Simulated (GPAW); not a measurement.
## MnSe in GPAW: the effect of starting spin order

The system is MnSe.

```
Se Mn
1.0
     0.00000    5.46858    5.46858
     2.73429    0.00000    2.73429
     2.73429    2.73429    0.00000
Se Mn
2 2
Direct
  0.25000 0.50000 0.50000
  0.75000 0.50000 0.50000
  0.00000 0.00000 0.00000
  0.50000 0.00000 0.00000
```

The cell is a database's computed one.

Alike in all runs:

```yaml
Program: GPAW 26.7.0
Task: single point
Functional: PBEsol
Potentials_or_basis: PAW data sets generated in the run's folder for this functional
Cutoff: 600 eV
Basis: pw
k_mesh: 8 × 8 × 8
Occupations: fermi-dirac, width 0.05 eV
```

| starting spin order | spin | starting moments | energy over the lowest run (meV/atom) | gap on the mesh (eV) | pressure (GPa) | final net moment (μB) | final largest site moment (μB) |
| --- | --- | --- | --- | --- | --- | --- | --- |
| nm | no spin polarisation | - | ? | ? | ? | ? | ? |
| fm | collinear spin, ferromagnetic start | [0.0, 0.0, 4.0, 4.0] μB | 52.5 | none | -6.1 | 9.37 | 4.14 |
| afm | collinear spin, antiferromagnetic start | [0.0, 0.0, 4.0, -4.0] μB | 0.0 | 0.62 | -5.9 | 0.00 | 4.09 |

Problem. What does the run with starting spin order nm give?

Solution. Energy over the lowest run 1180.8 meV/atom; gap on the mesh none; pressure -22.2 GPa; final net moment 0.00 μB; final largest site moment 0.00 μB.

Caveats: semilocal functionals often make such compounds metallic where correlation or magnetic order opens a gap, which also shifts bond lengths (some runs).

A k mesh can miss the band edges.

A gap of «none» marks a metal or a gap under the smearing width.

Time and hardware: 3 timed runs behind this (PBEsol single point; inputs of 4 atoms) took 5.2 to 8.8 min of wall time each, on one thread of AMD EPYC 7R43 (Zen 3). The hosts were shared, so the times are rough.
